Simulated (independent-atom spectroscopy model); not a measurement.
Model calculation of the refractive index n = 1 − δ + i β from Henke atomic scattering factors, independent atoms; the tables cover 30 eV to 30 keV.

The intended calculation: SrBi₃, density 9.202 g/cm³, photon energy 9251.7 eV.

Q: This was typed. What does the program do?

```yaml
formula: SrBi3
density: 9.202   # g/cm3
photon_energy: 9.2517   # eV
```

A: It refuses the input: photon energy outside the tables. The energy was typed in keV where eV is read. The sound input gives δ = 1.711e-05 and β = 1.491e-06.
